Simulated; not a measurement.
NaH: distorted cells

These are results of DFT PBEsol, scalar-relativistic, plane waves, PAW, not measurements.

Cutoff 420 eV; k points 8×8×8 on the computed 2-atom cell (Γ-centred); Gaussian smearing, width 0.02 eV; no spin polarisation.

Reference cell:

```yaml
crystal:
  lattice:
    - [0.00000, 2.44000, 2.44000]
    - [2.44000, 0.00000, 2.44000]
    - [2.44000, 2.44000, 0.00000]
  atoms:
    - { symbol: Na, position: [0.00000, 0.00000, 0.00000] }
    - { symbol: H, position: [0.50000, 0.50000, 0.50000] }
```

Each variant moves atoms of this cell by the vectors given, if any (Å), and then applies a symmetric strain (tensor components, Cartesian axes). The reference cell isn't relaxed at this level. Energies are per atom at zero smearing, counted from the lowest variant. Pressure is positive in compression.

1. strain (xx yy zz yz xz xy, %) -2.57 -2.57 -2.57 0.00 0.00 0.00
2. no strain; moves: H2 (0.021, -0.008, -0.039)
3. strain (xx yy zz yz xz xy, %) -1.43 7.58 -1.43 0.00 0.00 0.00; moves: Na1 (0.000, -0.100, 0.000); H2 (0.000, 0.100, 0.000)
4. strain (xx yy zz yz xz xy, %) 1.88 1.91 2.65 -0.12 0.16 -0.24; moves: Na1 (0.131, -0.041, -0.060); H2 (-0.131, 0.041, 0.060)
5. strain (xx yy zz yz xz xy, %) -2.27 -2.27 -2.27 0.00 0.00 0.00
6. no strain; moves: H2 (0.000, 0.225, 0.000)

| result | ΔE (meV/atom) | P (GPa) | largest force (eV/Å) | gap on mesh (eV) |
| --- | --- | --- | --- | --- |
| A | 13.5 | -0.79 | 0.21 | 3.51 |
| B | 16.5 | -1.59 | 0.05 | 3.39 |
| C | 0.0 | 0.35 | 0.00 | 3.63 |
| D | 3.2 | -1.17 | 0.03 | 3.52 |
| E | 28.3 | -1.67 | 0.21 | 3.40 |
| F | 0.4 | 0.59 | 0.00 | 3.64 |

Task: Which variant gave which result?

Result: A is 6, B is 3, C is 5, D is 2, E is 4, F is 1. The pressure falls as the cell grows: from the smallest volume to the largest the variants are 1, 5, 6, 2, 3, 4.

Timing: 6 timed runs behind this (PBEsol single point; inputs of 2 atoms) needed 1.8 to 16 s of wall time each (median 3.7 s), on one thread (processor not recorded). Launch command: `dft run input.yaml --threads 1 --pin off --max-ram 1331MiB --backend cpu --events-out ev --progress --plain --runs-dir out`. The program was a development build.
